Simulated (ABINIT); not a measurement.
# TiSe2 (P-3m1) in ABINIT: a series of runs

The runs below take TiSe2 through single point, relaxation of cell and atoms, with LDA, PBEsol, PBE.

The COD entry that gives the cell may itself be a prediction, so a difference from it is no test against experiment.

Program: ABINIT 10.8.3 (patched build). These are calculated values, not measurements. Logs are shortened: lines on timing, memory, paths and dates and some standing lists are left out, and cuts for length are marked. The log counts tension as positive stress, the text compression.

### Step 1. The crystal as given

The structure is trigonal, space group P-3m1 (No. 164). Conventional cell: a = 3.536 Å, b = 3.536 Å, c = 6.004 Å, α = 90.00°, β = 90.00°, γ = 120.00°. Around Se (site symmetry 3m) lie 3 Ti at 2.55 Å. Ti (site symmetry -3m) has 6 Se at 2.55 Å as nearest neighbours.

### Step 2. Single point, LDA

Input file run.abi:

```
# Pseudopotentials
pp_dirpath "./"
pseudos "Se.upf, Ti.upf"

# Structure
acell 6.6820715767 6.6820715767 11.3459156523
rprim
     1.0000000000     0.0000000000     0.0000000000
    -0.5000000000     0.8660254038     0.0000000000
     0.0000000000     0.0000000000     1.0000000000
ntypat 2
znucl 34 22
natom 3
typat 1 1 2
xred
     0.6666666667     0.3333333333     0.7448000000
     0.3333333333     0.6666666667     0.2552000000
     0.0000000000     0.0000000000     0.0000000000

# Plane-wave basis
ecut 39.0

# k points
kptopt 1
ngkpt 7 7 4
nshiftk 1
shiftk 0.0 0.0 0.0

# Exchange and correlation
ixc 7

# Bands and occupations
nband 27
occopt 3
tsmear 0.05 eV

# SCF cycle
nstep 100
tolvrs 1.0e-10

# Output
iomode 3
prtwf 0
prtden 0
prteig 0
prtebands 0
```

Potentials or basis: PseudoDojo NC SR LDA v0.4.1 standard.

Command:

```sh
> mpirun --bind-to none -np 4 abinit run.abi > log 2>&1
```

run.abo:

```text
.Version 10.8.3 of ABINIT
 Symmetries : space group P-3 m 1 (#164); Bravais hP (primitive hexag.)
================================================================================
 Values of the parameters that define the memory need of the present run
     intxc =       0    ionmov =       0      iscf =       7    lmnmax =       6
     lnmax =       6     mgfft =      64  mpssoang =       3    mqgrid =    3190
     natom =       3  nloc_mem =       1    nspden =       1   nspinor =       1
    nsppol =       1      nsym =      12    n1xccc =    2501    ntypat =       2
    occopt =       3   xclevel =       1
       mpw =        5126          nfft =      102400          nkpt =          28
================================================================================
================================================================================

--------------------------------------------------------------------------------
------------- Echo of variables that govern the present computation ------------
--------------------------------------------------------------------------------
 -outvars: echo values of preprocessed input variables --------
            acell      6.6820715767E+00  6.6820715767E+00  1.1345915652E+01 Bohr
              amu      7.89600000E+01  4.78800000E+01
             ecut      3.90000000E+01 Hartree
              ixc           7
         kptrlatt        7    0    0      0    7    0      0    0    4
          kptrlen      4.53836626E+01
            natom           3
            nband          27
            ngfft          40      40      64
             nkpt          28
            nstep         100
             nsym          12
           ntypat           2
           occopt           3
           prtden           0
        prtebands           0
           prteig           0
            prtwf           0
            rprim      1.0000000000E+00  0.0000000000E+00  0.0000000000E+00
                      -5.0000000000E-01  8.6602540380E-01  0.0000000000E+00
                       0.0000000000E+00  0.0000000000E+00  1.0000000000E+00
          spgroup         164
           tolvrs      1.00000000E-10
           tsmear      1.83746611E-03 Hartree
            typat      1  1  2
           xangst      1.7679999988E+00  1.0207552753E+00  4.4717791970E+00
                      -6.4524097800E-17  2.0415105505E+00  1.5322207990E+00
                       0.0000000000E+00  0.0000000000E+00  0.0000000000E+00
            xcart      3.3410357884E+00  1.9289479118E+00  8.4504379778E+00
                      -1.2193287336E-16  3.8578958236E+00  2.8954776745E+00
                       0.0000000000E+00  0.0000000000E+00  0.0000000000E+00
             xred      6.6666666667E-01  3.3333333333E-01  7.4480000000E-01
                       3.3333333333E-01  6.6666666667E-01  2.5520000000E-01
                       0.0000000000E+00  0.0000000000E+00  0.0000000000E+00
            znucl       34.00000   22.00000

================================================================================

 chkinp: Checking input parameters for consistency.

================================================================================
== DATASET  1 ==================================================================

--- !DatasetInfo
iteration_state: {dtset: 1, }
dimensions: {natom: 3, nkpt: 28, mband: 27, nsppol: 1, nspinor: 1, nspden: 1, mpw: 5126, }
cutoff_energies: {ecut:  39.0, pawecutdg:  -1.0, }
electrons: {nelect:   4.40000000E+01, charge:   0.00000000E+00, occopt:   3.00000000E+00, tsmear:   1.83746611E-03, }
meta: {optdriver: 0, ionmov: 0, optcell: 0, iscf: 7, paral_kgb: 0, }
...

 Exchange-correlation functional for the present dataset will be:
  LDA: Perdew-Wang 92 LSD fit to Ceperley-Alder data - ixc=7
  J.P.Perdew and Y.Wang, PRB 45, 13244 (1992)

 Real(R)+Recip(G) space primitive vectors, cartesian coordinates (Bohr,Bohr^-1):
 R(1)=  6.6820716  0.0000000  0.0000000  G(1)=  0.1496542  0.0864029  0.0000000
 R(2)= -3.3410358  5.7868437  0.0000000  G(2)=  0.0000000  0.1728058  0.0000000
 R(3)=  0.0000000  0.0000000 11.3459157  G(3)=  0.0000000  0.0000000  0.0881374
 Unit cell volume ucvol=  4.3872505E+02 bohr^3
 Angles (23,13,12)=  9.00000000E+01  9.00000000E+01  1.20000000E+02 degrees

 getcut: wavevector=  0.0000  0.0000  0.0000  ngfft=  40  40  64
         ecut(hartree)=     39.000   => boxcut(ratio)=   2.00652

--- Pseudopotential description ------------------------------------------------
- pspini: atom type   1  psp file is ./Se.upf
12 -1012 2 -1 1198                            pspcod,pspxc,lmax,lloc,mmax
     nproj     2     2     2

- pspini: atom type   2  psp file is ./Ti.upf
12 -1012 2 -1 1568                            pspcod,pspxc,lmax,lloc,mmax
     nproj     2     2     2

   3.15030239E+03                                ecore*ucvol(ha*bohr**3)
--------------------------------------------------------------------------------

================================================================================

--- !BeginCycle
iteration_state: {dtset: 1, }
solver: {iscf: 7, nstep: 100, nline: 4, wfoptalg: 0, }
tolerances: {tolvrs: 1.00E-10, }
...

     iter   Etot(hartree)      deltaE(h)  residm     vres2
 ETOT  1  -300.48428895934    -3.005E+02 2.029E+00 4.939E+02
 ETOT  2  -297.54754964565     2.937E+00 1.211E-01 3.861E+04
 ETOT  3  -301.81923036571    -4.272E+00 2.018E-02 1.462E+02
 ETOT  4  -301.82815018647    -8.920E-03 1.113E-02 7.641E+01
 ETOT  5  -301.83276712624    -4.617E-03 2.315E-03 6.621E+00
 ETOT  6  -301.83338935335    -6.222E-04 9.506E-04 2.351E+00
 ETOT  7  -301.83362847216    -2.391E-04 2.840E-03 5.678E-02
 ETOT  8  -301.83363559830    -7.126E-06 7.462E-03 1.093E-03
 ETOT  9  -301.83363573376    -1.355E-07 1.835E-02 2.297E-04
 ETOT 10  -301.83363576328    -2.952E-08 8.969E-03 1.123E-06
 ETOT 11  -301.83363576391    -6.288E-10 6.337E-03 1.483E-09
 ETOT 12  -301.83363576395    -4.195E-11 1.725E-03 1.666E-10
 ETOT 13  -301.83363576394     5.173E-12 9.112E-04 1.559E-12

 At SCF step   13       vres2   =  1.56E-12 < tolvrs=  1.00E-10 =>converged.

 Cartesian components of stress tensor (hartree/bohr^3)
  sigma(1 1)=  1.94343077E-04  sigma(3 2)=  0.00000000E+00
  sigma(2 2)=  1.94343076E-04  sigma(3 1)=  0.00000000E+00
  sigma(3 3)=  1.51658539E-04  sigma(2 1)=  0.00000000E+00

--- !ResultsGS
iteration_state: {dtset: 1, }
comment   : Summary of ground state results
lattice_vectors:
- [  6.6820716,   0.0000000,   0.0000000, ]
- [ -3.3410358,   5.7868437,   0.0000000, ]
- [  0.0000000,   0.0000000,  11.3459157, ]
lattice_lengths: [   6.68207,    6.68207,   11.34592, ]
lattice_angles: [ 90.000,  90.000, 120.000, ] # degrees, (23, 13, 12)
lattice_volume:   4.3872505E+02
convergence: {deltae:  5.173E-12, res2:  1.559E-12, residm:  9.112E-04, diffor: null, }
etotal    :  -3.01833636E+02
entropy   :   0.00000000E+00
fermie    :   1.96031131E-01
cartesian_stress_tensor: # hartree/bohr^3
- [  1.94343077E-04,   0.00000000E+00,   0.00000000E+00, ]
- [  0.00000000E+00,   1.94343076E-04,   0.00000000E+00, ]
- [  0.00000000E+00,   0.00000000E+00,   1.51658539E-04, ]
pressure_GPa:  -5.2992E+00
xred      :
- [  6.6667E-01,   3.3333E-01,   7.4480E-01, Se]
- [  3.3333E-01,   6.6667E-01,   2.5520E-01, Se]
- [  0.0000E+00,   0.0000E+00,   0.0000E+00, Ti]
cartesian_forces: # hartree/bohr
- [  6.44745018E-28,   6.20406183E-28,   5.28080744E-03, ]
- [ -6.44745018E-28,  -1.24081237E-28,  -5.28080744E-03, ]
- [ -0.00000000E+00,  -4.96324946E-28,   2.89120579E-19, ]
force_length_stats: {min:   2.89120579E-19, max:   5.28080744E-03, mean:   3.52053829E-03, }
...

 Integrated electronic density in atomic spheres:
 ------------------------------------------------
 Atom  Sphere_radius  Integrated_density
    1        2.00000         13.25713714
    2        2.00000         13.25713714
    3        2.00000          9.46281999
================================================================================

 ----iterations are completed or convergence reached----

 Mean square residual over all n,k,spin=   12.825E-07; max=  91.116E-05
 reduced coordinates (array xred) for    3 atoms
       0.666666666667      0.333333333333      0.744800000000
       0.333333333333      0.666666666667      0.255200000000
       0.000000000000      0.000000000000      0.000000000000
 rms dE/dt=  2.8244E-02; max dE/dt=  5.9916E-02; dE/dt below (all hartree)
    1      -0.000000000000     -0.000000000000     -0.059915595786
    2       0.000000000000     -0.000000000000      0.059915595786
    3       0.000000000000      0.000000000000      0.000000000000

 cartesian coordinates (angstrom) at end:
    1      1.76799999880673     1.02075527525666     4.47177919698477
    2     -0.00000000000000     2.04151055051333     1.53222079896685
    3      0.00000000000000     0.00000000000000     0.00000000000000

 cartesian forces (hartree/bohr) at end:
    1      0.00000000000000     0.00000000000000     0.00528080743965
    2     -0.00000000000000    -0.00000000000000    -0.00528080743965
    3     -0.00000000000000    -0.00000000000000     0.00000000000000
 frms,max,avg= 2.4893965E-03 5.2808074E-03   0.000E+00  0.000E+00  0.000E+00 h/b

 cartesian forces (eV/Angstrom) at end:
    1      0.00000000000000     0.00000000000000     0.27155003667532
    2     -0.00000000000000    -0.00000000000000    -0.27155003667532
    3     -0.00000000000000    -0.00000000000000     0.00000000000000
 frms,max,avg= 1.2800991E-01 2.7155004E-01   0.000E+00  0.000E+00  0.000E+00 e/A
 length scales=  6.682071576700  6.682071576700 11.345915652300 bohr
              =  3.535999997613  3.535999997613  6.003999995952 angstroms
 Fermi (or HOMO) energy (hartree) =   0.19603   Average Vxc (hartree)=  -0.40231
 Eigenvalues (hartree) for nkpt=  28  k points:
 kpt#   1, nband= 27, wtk=  0.00510, kpt=  0.0000  0.0000  0.0000 (reduced coord)
  -1.89795   -1.54929   -1.54929   -1.54928   -1.54928   -1.54882   -1.54882   -1.54880
  -1.54880   -1.54852   -1.54851   -1.03605   -1.03555   -1.03555   -0.31821   -0.26587
  -0.00089    0.11172    0.11172    0.20360    0.21216    0.21216    0.21393    0.21393
   0.21834    0.31874    0.31874
      occupation numbers for kpt#   1
   2.00000    2.00000    2.00000    2.00000    2.00000    2.00000    2.00000    2.00000
   2.00000    2.00000    2.00000    2.00000    2.00000    2.00000    2.00000    2.00000
   2.00000    2.00000    2.00000    0.03198    0.00031    0.00031    0.00012    0.00012
   0.00001    0.00000    0.00000
 prteigrs : prtvol=0 or 1, do not print more k-points.

--- !EnergyTerms
iteration_state     : {dtset: 1, }
comment             : Components of total free energy in Hartree
kinetic             :  1.79924144128875E+02
hartree             :  8.61601981404880E+01
xc                  : -5.63435316090485E+01
Ewald energy        : -1.69144150714572E+02
psp_core            :  7.18058475865048E+00
local_psp           : -2.48196575309169E+02
non_local_psp       : -1.01413964454144E+02
internal            : -3.01833295058920E+02
'-kT*entropy'       : -3.40705022142408E-04
total_energy        : -3.01833635763943E+02
total_energy_eV     : -8.21331164480139E+03
band_energy         : -4.09240050360169E+01
...

 Cartesian components of stress tensor (hartree/bohr^3)
  sigma(1 1)=  1.94343077E-04  sigma(3 2)=  0.00000000E+00
  sigma(2 2)=  1.94343076E-04  sigma(3 1)=  0.00000000E+00
  sigma(3 3)=  1.51658539E-04  sigma(2 1)=  0.00000000E+00

-Cartesian components of stress tensor (GPa)         [Pressure= -5.2992E+00 GPa]
- sigma(1 1)=  5.71777073E+00  sigma(3 2)=  0.00000000E+00
- sigma(2 2)=  5.71777071E+00  sigma(3 1)=  0.00000000E+00
- sigma(3 3)=  4.46194826E+00  sigma(2 1)=  0.00000000E+00

== END DATASET(S) ==============================================================
================================================================================

 -outvars: echo values of variables after computation  --------
            acell      6.6820715767E+00  6.6820715767E+00  1.1345915652E+01 Bohr
           etotal     -3.0183363576E+02
            fcart      6.4474501771E-28  6.2040618254E-28  5.2808074397E-03
                      -6.4474501771E-28 -1.2408123651E-28 -5.2808074397E-03
                      -0.0000000000E+00 -4.9632494603E-28  2.8912057933E-19
            rprim      1.0000000000E+00  0.0000000000E+00  0.0000000000E+00
                      -5.0000000000E-01  8.6602540380E-01  0.0000000000E+00
                       0.0000000000E+00  0.0000000000E+00  1.0000000000E+00
           strten      1.9434307699E-04  1.9434307640E-04  1.5165853884E-04
                       0.0000000000E+00  0.0000000000E+00  0.0000000000E+00
           xangst      1.7679999988E+00  1.0207552753E+00  4.4717791970E+00
                      -6.4524097800E-17  2.0415105505E+00  1.5322207990E+00
                       0.0000000000E+00  0.0000000000E+00  0.0000000000E+00
             xred      6.6666666667E-01  3.3333333333E-01  7.4480000000E-01
                       3.3333333333E-01  6.6666666667E-01  2.5520000000E-01
                       0.0000000000E+00  0.0000000000E+00  0.0000000000E+00
 Calculation completed.
```

It took 68 s on 4 MPI ranks of Arm Neoverse N1, shared host; peak memory 0.36 GiB.

What came out:

```yaml
Free_energy: -8213.3116 eV
Pressure: -5.3 GPa
Largest_force: 0.272 eV/Å
Band_gap_on_the_k_mesh: none (metal or under the smearing width)
Valence_electrons_inside_the_program's_atomic_spheres: Se 13.26; Ti 9.46
```

Forces in eV/Å, atoms in the order of the input:
```
Se   0.000  0.000  0.272
Se   0.000  0.000 -0.272
Ti   0.000  0.000  0.000
```

Stress tensor (GPa, compression positive):
```
-5.72  0.00  0.00
 0.00 -5.72  0.00
 0.00  0.00 -4.46
```

Levels at points of the mesh, in eV from the Fermi level:
| k point | band 20 | band 21 | band 22 | band 23 | band 24 | band 25 |
| --- | --- | --- | --- | --- | --- | --- |
| (0.00, 0.00, 0.00) | 0.21 | 0.44 | 0.44 | 0.49 | 0.49 | 0.61 |
| (0.00, 0.00, 0.50) | -2.24 | 0.27 | 0.27 | 0.42 | 0.42 | 1.19 |

[end of part 1 of 2]
